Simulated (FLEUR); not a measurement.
A run of FLEUR MaX-R8.1 (later development tree) is set up as follows.

inp.xml

```xml
<?xml version="1.0" encoding="UTF-8" standalone="no"?>
<fleurInput fleurInputVersion="0.39">
   <comment>
      TiSi                                                                                                
   </comment>
   <calculationSetup>
      <cutoffs Kmax="5.0" Gmax="25.0" GmaxXC="25.0" numbands="0"/>
      <scfLoop itmax="60" minDistance="0.00001" maxIterBroyd="15" imix="Anderson" alpha="0.05" precondParam="0.0" spinf="2.0" sdNocoIR="T"/>
      <coreElectrons ctail="T" frcor="F" kcrel="0" coretail_lmax="0"/>
      <xcFunctional name="pbe" relativisticCorrections="F"/>
      <magnetism jspins="1"/>
      <soc l_soc="F" theta="0.0" phi="0.0" spav="F"/>
      <expertModes spex="0" secvar="F"/>
      <geometryOptimization l_f="F" forcealpha="1.0" forcemix="BFGS" epsdisp="0.00001" epsforce="0.00001"/>
      <ldaU l_linMix="F" mixParam="0.05" spinf="1.0"/>
   </calculationSetup>
   <cell>
      <bzIntegration valenceElectrons="24.0" mode="hist" fermiSmearingEnergy="0.00183747">
         <kPointListSelection listName="default-1"/>
         <!-- k-points included here -->
         <xi:include xmlns:xi="http://www.w3.org/2001/XInclude" href="kpts.xml"> </xi:include>
      </bzIntegration>
      <!-- symmetry operations included here -->
      <xi:include xmlns:xi="http://www.w3.org/2001/XInclude" href="sym.xml"> </xi:include>
      <bulkLattice scale="1.0">
         <bravaisMatrix>
            <row-1>    3.4320790135237789    -4.0017293948799502     0.0000000000000000</row-1>
            <row-2>    3.4320790135237789     4.0017293948799502     0.0000000000000000</row-2>
            <row-3>    0.0000000000000000     0.0000000000000000     7.1883934560541762</row-3>
         </bravaisMatrix>
      </bulkLattice>
   </cell>
   <atomSpecies>
      <species name="Titanium (Ti)" element="Ti" atomicNumber="22">
         <mtSphere radius="2.42" gridPoints="811" logIncrement="0.015"/>
         <atomicCutoffs lmax="12" lnonsphr="8"/>
         <electronConfig flipSpins="F">
            <coreConfig>(1s1/2) (2s1/2) (2p1/2) (2p3/2)</coreConfig>
            <valenceConfig>(3s1/2) (3p1/2) (3p3/2) (4s1/2) (3d3/2) (3d5/2)</valenceConfig>
            <stateOccupation state="(3d3/2)" spinUp="0.400000" spinDown="0.400000"/>
            <stateOccupation state="(3d5/2)" spinUp="0.600000" spinDown="0.600000"/>
         </electronConfig>
         <energyParameters s="4" p="4" d="3" f="4"/>
         <lo type="SCLO" l="0" n="3" eDeriv="0"/>
         <lo type="SCLO" l="1" n="3" eDeriv="0"/>
         <lo type="SCLO" l="1" n="3" eDeriv="1"/>
         <lo type="SCLO" l="2" n="3" eDeriv="2"/>
         <lo type="SCLO" l="3" n="4" eDeriv="2"/>
      </species>
      <species name="Silicon (Si)" element="Si" atomicNumber="14">
         <mtSphere radius="2.14" gridPoints="715" logIncrement="0.016"/>
         <atomicCutoffs lmax="11" lnonsphr="8"/>
         <electronConfig flipSpins="F">
            <coreConfig>(1s1/2)</coreConfig>
            <valenceConfig>(2s1/2) (2p1/2) (2p3/2) (3s1/2) (3p1/2) (3p3/2)</valenceConfig>
            <stateOccupation state="(3p1/2)" spinUp="0.333333" spinDown="0.333333"/>
            <stateOccupation state="(3p3/2)" spinUp="0.666667" spinDown="0.666667"/>
         </electronConfig>
         <energyParameters s="3" p="3" d="3" f="4"/>
         <lo type="SCLO" l="0" n="2" eDeriv="0"/>
         <lo type="SCLO" l="1" n="2" eDeriv="0"/>
         <lo type="SCLO" l="2" n="3" eDeriv="2"/>
         <lo type="SCLO" l="3" n="4" eDeriv="2"/>
      </species>
   </atomSpecies>
   <atomGroups>
      <atomGroup species="Titanium (Ti)">
         <relPos label="                   1">1.000/2.000 1.000/2.000 .0000000000</relPos>
         <force calculate="T" relaxXYZ="TTT"/>
      </atomGroup>
      <atomGroup species="Silicon (Si)">
         <relPos label="                   2">.0000000000 .0000000000 1.000/2.000</relPos>
         <force calculate="T" relaxXYZ="TTT"/>
      </atomGroup>
   </atomGroups>
   <output dos="F" band="F" slice="F">
      <checks vchk="F" cdinf="F"/>
      <bandDOS minEnergy="-.5*Htr" maxEnergy="0.5*Htr" sigma="0.015" storeEVData="T"/>
      <vacuumDOS vacdos="F" integ="F" star="F" nstars="0" locx1="0.0" locy1="0.0" locx2="0.0" locy2="0.0" nstm="0" tworkf="0.0"/>
      <unfoldingBand unfoldBand="F" supercellX="1" supercellY="1" supercellZ="1"/>
      <plotting iplot="0" polar="F">
         <plot TwoD="T" vec1="  1.0  0.0  0.0" vec2="  0.0  1.0  0.0" vec3="  0.0  0.0  1.0" zero="  0.0  0.0  0.0" file="plot"/>
      </plotting>
      <chargeDensitySlicing numkpt="0" minEigenval="0.0" maxEigenval="0.0" nnne="0" pallst="F"/>
      <specialOutput eonly="F"/>
      <moessbauerParams electricFieldGradient="T" isomerShift="T" coreHyperfine="T" valenceHyperfine="T"/>
      <magneticCircularDichroism mcd="F" energyLo="-10.0" energyUp="0.0"/>
   </output>
  <!-- We include the file relax.xml here to enable relaxations (see documentation) -->
  <xi:include xmlns:xi="http://www.w3.org/2001/XInclude" href="relax.xml"> <xi:fallback/> </xi:include>
</fleurInput>
```

File crystal.txt:

```
TiSi
&input cartesian=F /
1.8161780000  -2.1176240000  0.0000000000
1.8161780000  2.1176240000  0.0000000000
0.0000000000  0.0000000000  3.8039340000
1.8897261246
1.0 1.0 1.0

2
22 0.5000000000  0.5000000000  0.0000000000
14 0.0000000000  0.0000000000  0.5000000000

&kpt div1=10 div2=10 div3=7 gamma=T /
```

Potentials or basis: all-electron, FLAPW.

Command:

```sh
$ inpgen -f crystal.txt -profile precise
$ # inp.xml edited to the form shown
$ fleur_MPI
```

(1) What does it give for the band gap on the k mesh?

Results:

(1) none (metal or under the smearing width).

Time and hardware: the PBE single point behind this (2 atoms in its input) took 2.5 min on one thread of Arm Neoverse V2. Launch command: `inpgen -f crystal.txt -profile precise; fleur_MPI`. The host was shared with other jobs.
